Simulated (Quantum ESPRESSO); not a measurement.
# Te2Pt (Moncheite) (P-3m1) in Quantum ESPRESSO: reference runs, part 2 of 2

Quantum ESPRESSO 7.5. The steps go on from the part before.

### Step 4. Single point, PBEsol, 23.18 Å³/atom

Contents of pw.in:

```
&CONTROL
  calculation = 'scf'
  prefix = 'pwscf'
  outdir = './tmp'
  pseudo_dir = './pseudo'
  tstress = .true.
  disk_io = 'nowf'
/
&SYSTEM
  ibrav = 0
  nat = 3
  ntyp = 2
  ecutwfc = 45
  ecutrho = 360
  nbnd = 21
  occupations = 'smearing'
  smearing = 'fd'
  degauss = 0.00367493
/
&ELECTRONS
  conv_thr = 6d-10
  electron_maxstep = 120
  mixing_beta = 0.5
/
ATOMIC_SPECIES
Pt   195.0840 pt_pbesol_v1.4.uspp.F.UPF
Te   127.6000 te_pbesol_v1.uspp.F.UPF
CELL_PARAMETERS angstrom
   3.9558041672    0.0000000000    0.0000000000
  -1.9779020836    3.4258269012    0.0000000000
   0.0000000000    0.0000000000    5.1307075994
ATOMIC_POSITIONS crystal
Pt     0.0000000000    0.0000000000    0.0000000000
Te     0.6666666667    0.3333333333    0.7500000000
Te     0.3333333333    0.6666666667    0.2500000000
K_POINTS automatic
8 8 5 0 0 0
```

On the command line:

```sh
$ OMP_NUM_THREADS=1 mpirun -n 2 pw.x -nk 2 -in pw.in > pw.out
```

It converged, with:

```
Free energy            : -3584.9319 eV
Pressure               : 11.1 GPa
Band gap on the k mesh : none (metal or under the smearing width)
```

### Step 5. Single point, PBEsol, 23.66 Å³/atom

Changes to pw.in since step 4:

```diff
@@ -28,5 +28,5 @@
 CELL_PARAMETERS angstrom
-   3.9558041672    0.0000000000    0.0000000000
-  -1.9779020836    3.4258269012    0.0000000000
-   0.0000000000    0.0000000000    5.1307075994
+   3.9830864374    0.0000000000    0.0000000000
+  -1.9915432187    3.4494540403    0.0000000000
+   0.0000000000    0.0000000000    5.1660929080
 ATOMIC_POSITIONS crystal
```

On the command line:

```sh
$ OMP_NUM_THREADS=1 mpirun -n 2 pw.x -nk 2 -in pw.in > pw.out
```

It converged, with:

```yaml
Free_energy: -3585.0193 eV
Pressure: 8.0 GPa
Band_gap_on_the_k_mesh: none (metal or under the smearing width)
```

### Step 6. Single point, PBEsol, 24.14 Å³/atom

Changes to pw.in since step 5:

```diff
@@ -28,5 +28,5 @@
 CELL_PARAMETERS angstrom
-   3.9830864374    0.0000000000    0.0000000000
-  -1.9915432187    3.4494540403    0.0000000000
-   0.0000000000    0.0000000000    5.1660929080
+   4.0100000000    0.0000000000    0.0000000000
+  -2.0050000000    3.4727618692    0.0000000000
+   0.0000000000    0.0000000000    5.2010000000
 ATOMIC_POSITIONS crystal
```

Potentials or basis: GBRV 1.5 PBEsol.

On the command line:

```sh
$ OMP_NUM_THREADS=1 mpirun -n 2 pw.x -nk 2 -in pw.in > pw.out
```

The run converged. Its results:

* Free energy: -3585.0797 eV
* Pressure: 5.2 GPa
* Band gap on the k mesh: none (metal or under the smearing width)

### Step 7. Single point, PBEsol, 24.63 Å³/atom

Changes to pw.in since step 6:

```diff
@@ -28,5 +28,5 @@
 CELL_PARAMETERS angstrom
-   4.0100000000    0.0000000000    0.0000000000
-  -2.0050000000    3.4727618692    0.0000000000
-   0.0000000000    0.0000000000    5.2010000000
+   4.0365570653    0.0000000000    0.0000000000
+  -2.0182785327    3.4957609624    0.0000000000
+   0.0000000000    0.0000000000    5.2354447124
 ATOMIC_POSITIONS crystal
```

Potentials or basis: GBRV 1.5 PBEsol.

On the command line:

```sh
$ OMP_NUM_THREADS=1 mpirun -n 2 pw.x -nk 2 -in pw.in > pw.out
```

pw.out:

```text
This program is part of the open-source Quantum ESPRESSO suite
     for quantum simulation of materials; please cite
         "P. Giannozzi et al., J. Phys.:Condens. Matter 21 395502 (2009);
         "P. Giannozzi et al., J. Phys.:Condens. Matter 29 465901 (2017);
         "P. Giannozzi et al., J. Chem. Phys. 152 154105 (2020);
     in publications or presentations arising from this work. More details at

     Message from routine setup:
     using ibrav=0 with symmetry is DISCOURAGED, use correct ibrav instead

     K-points division:     npool     =       2
     Subspace diagonalization in iterative solution of the eigenvalue problem:
     a serial algorithm will be used

     G-vector sticks info
     --------------------
     sticks:   dense  smooth     PW     G-vecs:    dense   smooth      PW
     Sum        1429     721    211                57383    20275    3221

     Using Slab Decomposition

     bravais-lattice index     =            0
     lattice parameter (alat)  =       7.6280  a.u.
     unit-cell volume          =     498.5434 (a.u.)^3
[... 225 lines left out ...]

     End of self-consistent calculation

          k = 0.0000 0.0000 0.0000 (  2547 PWs)   bands (ev):

   -42.6859 -42.6859 -42.5685  -3.2983   0.1255   4.1219   4.9173   4.9173
     6.9965   6.9965   8.2390  10.2839  10.2839  12.0094  12.0094  12.1905
    13.5037  15.0706  16.7145  16.7145  20.4606
[... 231 lines left out ...]
   -42.6901 -42.6873 -42.5677  -1.1286  -1.0922   3.9321   4.9556   5.7253
     6.1696   6.9072   7.3590   7.4844   8.3652   9.2575  11.7033  13.1577
    15.0621  15.7768  17.5759  18.9781  19.2083

     the Fermi energy is    10.9546 ev

!    total energy              =    -263.50117912 Ry
     estimated scf accuracy    <          7.6E-11 Ry
     smearing contrib. (-TS)   =      -0.00099571 Ry
     internal energy E=F+TS    =    -263.50018341 Ry

     The total energy is F=E-TS. E is the sum of the following terms:
     one-electron contribution =     -97.92897270 Ry
     hartree contribution      =      63.73949517 Ry
     xc contribution           =     -85.49782060 Ry
     ewald contribution        =    -143.81288528 Ry

     convergence has been achieved in  12 iterations

     Computing stress (Cartesian axis) and pressure

     negative rho (up, down):  1.735E-01 0.000E+00
          total   stress  (Ry/bohr**3)                   (kbar)     P=       26.80
   0.00020319   0.00000000   0.00000000           29.89        0.00        0.00
   0.00000000   0.00020319   0.00000000            0.00       29.89        0.00
   0.00000000   0.00000000   0.00014025            0.00        0.00       20.63

=------------------------------------------------------------------------------=
   JOB DONE.
=------------------------------------------------------------------------------=
```

Results:

* Free energy: -3585.1162 eV
* Pressure: 2.7 GPa
* Band gap on the k mesh: none (metal or under the smearing width)

### Step 8. Single point, PBEsol, 25.11 Å³/atom

Changes to pw.in since step 7:

```diff
@@ -28,5 +28,5 @@
 CELL_PARAMETERS angstrom
-   4.0365570653    0.0000000000    0.0000000000
-  -2.0182785327    3.4957609624    0.0000000000
-   0.0000000000    0.0000000000    5.2354447124
+   4.0627692093    0.0000000000    0.0000000000
+  -2.0313846047    3.5184613450    0.0000000000
+   0.0000000000    0.0000000000    5.2694420593
 ATOMIC_POSITIONS crystal
```

On the command line:

```sh
$ OMP_NUM_THREADS=1 mpirun -n 2 pw.x -nk 2 -in pw.in > pw.out
```

The run converged. Its results:

| Item | Value |
| --- | --- |
| Free energy | -3585.1313 eV |
| Pressure | 0.5 GPa |
| Band gap on the k mesh | none (metal or under the smearing width) |

### Step 9. Single point, PBEsol, 25.59 Å³/atom

Changes to pw.in since step 8:

```diff
@@ -28,5 +28,5 @@
 CELL_PARAMETERS angstrom
-   4.0627692093    0.0000000000    0.0000000000
-  -2.0313846047    3.5184613450    0.0000000000
-   0.0000000000    0.0000000000    5.2694420593
+   4.0886474179    0.0000000000    0.0000000000
+  -2.0443237090    3.5408725311    0.0000000000
+   0.0000000000    0.0000000000    5.3030062894
 ATOMIC_POSITIONS crystal
```

Potentials or basis: GBRV 1.5 PBEsol.

On the command line:

```sh
$ OMP_NUM_THREADS=1 mpirun -n 2 pw.x -nk 2 -in pw.in > pw.out
```

Results (log left out):

* Free energy: -3585.1273 eV
* Pressure: -1.5 GPa
* Band gap on the k mesh: none (metal or under the smearing width)

### Step 10. Equation of state, PBEsol

Potentials or basis: GBRV 1.5 PBEsol.

This step only gathers the single runs of the series.

Results:

```
Equilibrium volume                        : 25.24 Å³/atom
Bulk modulus at fixed shape and positions : 107 GPa
Pressure derivative of the bulk modulus   : 4.9
```

Energy against volume, from the lowest point:
| volume (Å³/atom) | energy (meV/atom) |
| --- | --- |
| 22.694 | 105.61 |
| 23.177 | 66.45 |
| 23.660 | 37.35 |
| 24.143 | 17.19 |
| 24.626 | 5.04 |
| 25.108 | 0.00 |
| 25.591 | 1.33 |

Caveat: the cell was scaled at fixed shape and fractional positions, which overstates the stiffness of a crystal with free parameters, most of all of layers and chains.
